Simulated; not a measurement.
AuSb$_{2}$: zone-centre modes under pressure

AuSb$_{2}$, Fm-3m, a = 6.774 Å. The structure is a COD entry; whether it is the stable form wasn't checked. The program: PBEsol, PAW, 420 eV, Γ-centred 12×12×12 mesh on 3 atoms, Fermi-Dirac smearing 0.15 eV; no spin polarisation. Cell and atoms are relaxed at each pressure with the symmetry kept; optical modes at Γ by linear response, in cm⁻¹, matched by rank (the highest 2 distinct ones).

| P (GPa) | V (Å³/atom) | ω1 | ω2 |
| --- | --- | --- | --- |
| 0 | 25.908 | 85.6 | 104.0 |
| 2 | 25.325 | 91.6 | 110.1 |
| 6 | 24.349 | ? | ? |

Q: Get each mode's Grüneisen parameter γ = −d ln ω/d ln V from the other rows and predict the missing frequencies.

A: ln(V/V0) = 0.0000, -0.0228, -0.0621; a line through ln(ω/ω0) of the 2 known rows gives ω1: γ = 2.971, predicted 102.9, computed 102.1; ω2: γ = 2.500, predicted 121.5, computed 120.5. The worst miss is 0.8 %, or 6 % of the shift under pressure, so a constant γ serves at that level. In a metal these frequencies hang on the mesh and smearing.

Spin–orbit coupling is left out, which can shift energies with elements as heavy as these.

Cost: 3 timed runs behind this (PBEsol phonon) took 1.7 to 1.8 min of wall time each, on one thread of Arm Neoverse V2. Launch command: `dft run input.yaml --threads 1 --pin off --max-ram 3072MiB --backend cpu --events-out ev --progress --plain --runs-dir out`. The hosts were shared, and the program was a development build.
